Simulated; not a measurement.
ZrTiN2: the effect of target pressure

Crystal: ZrTiN2.

```xyz
4
Lattice="1.5739 0.9087 5.1182 -1.5739 0.9087 5.1182 0.0000 -1.8174 5.1182" Properties=species:S:1:pos:R:3 pbc="T T T"
Zr    0.0000    0.0000    7.6772
Ti    0.0000    0.0000    0.0000
N     0.0000    0.0000    3.9357
N     0.0000    0.0000   11.4187
```

The cell comes from a database or a generator and needn't be the stable form of this composition.

Alike in all runs:

- Program: an electronic-structure code
- Task: relaxation of cell and atoms
- Functional: PBEsol
- Potentials or basis: all-electron LAPW, scalar-relativistic
- Basis error allowed: 0.002 eV/atom
- k mesh: 10 × 10 × 10
- Occupations: fermi-dirac, width 0.05 eV
- Spin: no spin polarisation

Each run relaxes the cell or the atoms first.

| target pressure | relaxed volume (Å³/atom) |
| --- | --- |
| 0 GPa | 10.55 |
| 5 GPa | ? |
| 10 GPa | 10.20 |
| 20 GPa | 9.90 |
| 30 GPa | 9.65 |

**Question.** What does the run with target pressure 5 GPa give?

**Answer.** Relaxed volume 10.37 Å³/atom.

Worked out: In Murnaghan's law V^(-B') rises as a straight line in P. The other rows fit best with B' = 4.6, V0 = 10.55 Å³/atom and B0 = 272 GPa, which gives 10.37 Å³/atom at 5 GPa, against the run's 10.37.

Cost: 5 timed runs behind this (PBEsol cell relaxation; inputs of 4 atoms) took 2.1 to 2.4 min of wall time each (median 2.3 min), on 2 threads of Arm Neoverse V1. Launch command: `dft run input.yaml --threads 2 --pin off --max-ram 8192MiB --backend cpu --events-out ev --progress --plain --runs-dir out`. The hosts were shared, so the times are rough. The program was a development build.
